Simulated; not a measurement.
Relaxed structure of CH2Cl2 on the (111) surface of GaP, one molecule per 51.4 Å² (the molecule's atoms stand last):

```yaml
crystal:
  lattice:
    - [7.70157, 0.00000, 0.00000]
    - [-3.85079, 6.66976, 0.00000]
    - [0.00000, 0.00000, 26.88595]
  atoms:
    - { symbol: P, position: [0.50000, 0.00000, 0.29755] }
    - { symbol: P, position: [0.50000, 0.50000, 0.29755] }
    - { symbol: P, position: [0.00000, 0.00000, 0.29755] }
    - { symbol: P, position: [0.00000, 0.50000, 0.29755] }
    - { symbol: Ga, position: [0.16667, 0.83333, 0.32679] }
    - { symbol: Ga, position: [0.16667, 0.33333, 0.32679] }
    - { symbol: Ga, position: [0.66667, 0.83333, 0.32679] }
    - { symbol: Ga, position: [0.66667, 0.33333, 0.32679] }
    - { symbol: P, position: [0.66667, 0.83333, 0.41450] }
    - { symbol: P, position: [0.66667, 0.33333, 0.41450] }
    - { symbol: P, position: [0.16667, 0.83333, 0.41450] }
    - { symbol: P, position: [0.16667, 0.33333, 0.41450] }
    - { symbol: Ga, position: [0.33323, 0.66662, 0.44224] }
    - { symbol: Ga, position: [0.33175, 0.16589, 0.44324] }
    - { symbol: Ga, position: [0.83413, 0.66788, 0.44254] }
    - { symbol: Ga, position: [0.83413, 0.16624, 0.44264] }
    - { symbol: P, position: [0.84521, 0.69206, 0.53338] }
    - { symbol: P, position: [0.84510, 0.15319, 0.53355] }
    - { symbol: P, position: [0.33286, 0.66657, 0.53539] }
    - { symbol: P, position: [0.30115, 0.15083, 0.53498] }
    - { symbol: Ga, position: [0.50625, 0.49002, 0.54530] }
    - { symbol: Ga, position: [0.50611, 0.01660, 0.54548] }
    - { symbol: Ga, position: [0.98390, 0.49197, 0.54455] }
    - { symbol: Ga, position: [0.98672, 0.99316, 0.59269] }
    - { symbol: Cl, position: [0.57462, 0.09111, 0.65969] }
    - { symbol: C, position: [0.44092, 0.21954, 0.67318] }
    - { symbol: Cl, position: [0.58308, 0.48102, 0.65940] }
    - { symbol: H, position: [0.30416, 0.15289, 0.65030] }
    - { symbol: H, position: [0.40818, 0.20379, 0.71296] }
```

These are results of an electronic-structure code, DFT PBE+D3(BJ), scalar-relativistic, plane waves, PAW, not measurements. Plane waves to 420 eV, a k mesh through Γ of 3×3×1 on the computed 29-atom cell and Gaussian smearing (0.05 eV); no spin polarisation. A dipole correction removes the field between periodic images along c.

The slab and the molecular layer are also computed alone at these places.

Task: How does the adsorption energy per molecule split into interaction and deformation?

Result: E_ads = -1.114 eV: interaction of the rigid parts -0.560 eV, deformation of the slab -0.533 eV, deformation of the molecule with its lateral interactions -0.020 eV.

Task: How much charge moves across the plane at z = 16.71 Å, midway between slab and molecule?

Result: About 0.02 electrons a cell move down to the slab; half the integral of |Δρ| is 0.24 e.

Task: How does the density difference (whole less rigid parts, positive where electrons gather), summed over the plane, run along c?

Result:
```tsv
z (Å)	Δρ (e/Å)
6.12	0.001
6.42	0.002
6.57	0.003
6.87	0.004
7.02	0.005
7.32	0.005
7.47	0.003
7.77	-0.008
7.92	-0.012
8.22	-0.010
8.36	-0.006
8.66	0.001
8.81	0.002
9.11	0.000
9.26	-0.001
9.56	0.000
9.71	0.002
10.01	0.005
10.16	0.006
10.46	0.005
10.61	0.003
10.90	-0.004
11.05	-0.005
11.35	0.000
11.50	0.003
11.80	0.008
11.95	0.009
12.25	0.001
12.40	-0.004
12.70	-0.006
12.85	-0.004
13.14	0.003
13.29	0.006
13.59	0.010
13.74	0.008
14.04	-0.007
14.19	-0.014
14.49	-0.005
14.64	0.013
14.94	0.023
15.09	0.005
15.38	-0.035
15.53	-0.041
15.83	-0.013
15.98	0.006
16.28	0.038
16.43	0.054
16.73	0.064
16.88	0.052
17.18	0.002
17.33	-0.011
17.63	0.022
17.77	0.034
18.07	-0.015
18.22	-0.040
18.52	-0.052
18.67	-0.046
18.97	-0.028
19.12	-0.020
19.42	-0.009
19.57	-0.006
19.87	-0.002
20.02	-0.001
20.31	0.000
20.46	0.000
20.76	0.000
20.91	0.000
21.21	0.000
21.36	0.000
21.66	0.000
```

Wall times, where recorded: PBE+D3(BJ) cell relaxation (2 atoms), 2.1 s; PBE+D3(BJ) single point (3 runs, 5 to 29 atoms), 4.7 to 64 s each; PBE+D3(BJ) relaxation (5 runs, 5 to 29 atoms), 12 s to 35 min each. They ran on 4 threads of Arm Neoverse V1 or Arm Neoverse V2. Launch command of the longest: `dft run input.yaml --threads 4 --pin off --max-ram 10240MiB --backend cpu --events-out ev --progress --plain --runs-dir out`. This isn't a like-for-like benchmark. The hosts were shared, and the program was a development build.
